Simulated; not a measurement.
Relax this structure to zero stress and force, keeping its symmetry:

```
Ca Zn P
1.0
     4.03800    0.00000    0.00000
    -2.01900    3.49701    0.00000
     0.00000    0.00000    6.83600
Ca Zn P
1 2 2
Direct
  0.00000 0.00000 0.00000
  0.33333 0.66667 0.63180
  0.66667 0.33333 0.36820
  0.33333 0.66667 0.26060
  0.66667 0.33333 0.73940
```

Computed with DFT PBE, scalar-relativistic, plane waves, PAW.

Plane waves to 420 eV, a k mesh through Γ of 12×12×4 on the computed 5-atom cell and Gaussian smearing (0.02 eV); no spin polarisation.

**Question.** What does it relax to?

**Answer.** The volume rises by 0.04 Å³/atom to 19.34 Å³/atom, and the energy falls by 0.3 meV/atom. Final structure:
```xyz
5
Lattice="4.0415 0.0000 0.0000 -2.0208 3.5001 0.0000 0.0000 0.0000 6.8375" Properties=species:S:1:pos:R:3 pbc="T T T"
Ca    0.0000    0.0000    0.0000
Zn    0.0000    2.3334    4.3335
Zn    2.0208    1.1667    2.5040
P     0.0000    2.3334    1.7910
P     2.0208    1.1667    5.0465
```

Time and hardware: a run of the PBE cell relaxation behind this (5 atoms in its input) took 2.3 min of wall time on one thread of Intel Xeon at 2.5 GHz (Skylake/Cascade Lake), with a peak memory of 0.5 GiB. The host was shared with other jobs. The program was a development build.
